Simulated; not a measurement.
Crystal: SiC (Moissanite 3C).

```xyz
2
Lattice="0.0000 2.1790 2.1790 2.1790 0.0000 2.1790 2.1790 2.1790 0.0000" Properties=species:S:1:pos:R:3 pbc="T T T"
Si    0.0000    0.0000    0.0000
C     3.2685    3.2685    3.2685
```

Program: an electronic-structure code. Alike in all runs: task band structure; potentials or basis built-in PAW; no spin polarisation; cell as given; cutoff (eV) 420; smearing fermi-dirac 0.05 eV.

Question: Order these runs on this cell by their pressure, lowest first.
A. level HSE03; k mesh 6 × 6 × 6; points for each segment of the path 4
B. level revPBE; k mesh 10 × 10 × 10; points for each segment of the path 14
C. level PBE; k mesh 10 × 10 × 10; points for each segment of the path 14

Answer: A (-1.1 GPa), C (3.3 GPa), B (5.7 GPa).

Caveats: the PAW data sets come from PBE, with cores solved anew for the run's functional, which leaves a small shift of forces and pressure (some runs); the thresholds are loose for stress (some runs).

Wall-clock times with 2 atoms in the input: revPBE band structure, 1.2 s; PBE band structure, 1.4 s; HSE03 band structure, 50 s. They ran on 2 threads of AMD EPYC 7B13 (Zen 3). This isn't a like-for-like benchmark. The hosts were shared, and the program was a development build.
